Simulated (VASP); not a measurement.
Crystal: YSe.

```
CELL_PARAMETERS angstrom
0.00000 2.85150 2.85150
2.85150 0.00000 2.85150
2.85150 2.85150 0.00000
ATOMIC_POSITIONS crystal
Y 0.50000 0.50000 0.50000
Se 0.00000 0.00000 0.00000
```

```yaml
Program: VASP 6.6.1
Task: relaxation of cell and atoms
Functional: TPSSh
Potentials_or_basis: VASP PAW PBE potentials, release 64 (Y_sv, Se)
Cutoff: 600 eV
k_mesh: 4 × 4 × 4
Occupations: gaussian, width 0.05 eV
Spin: no spin polarisation
```

At the start: pressure 1.9 GPa; volume 23.19 Å³/atom.

Problem. Where does the relaxation end?

Solution. Over 3 steps the energy falls by 3.1 meV/atom and the volume is 23.70 Å³/atom (+2.2 %); space group Fm-3m (No. 225, to 0.05 Å).

Step by step:
```csv
step,energy change (eV),largest force (eV/Å),pressure (GPa),volume (Å³)
1,0.0000,0.0000,1.93,46.37
2,-0.0020,0.0000,-1.50,48.27
3,-0.0061,0.0000,0.01,47.41
```

Final structure:
```
Y Se
1.0
     0.00000    2.87255    2.87255
     2.87255    0.00000    2.87255
     2.87255    2.87255    0.00000
Y Se
1 1
Cartesian
  2.8726 2.8726 2.8726
  0.0000 0.0000 0.0000
```

Caveat: the k mesh is coarse (spacing up to 0.48 Å⁻¹), so the values aren't converged, least of all with exact exchange; the PAW data sets were made with another functional, which shifts forces and pressure a little.

Run time: the TPSSh cell relaxation behind this (2 atoms in its input) took 14 min of wall time on one MPI rank of Intel Xeon Platinum 8488C (Sapphire Rapids). Launch command: `mpirun -np 1 vasp_std > vasp.out`. The host was shared with other jobs.
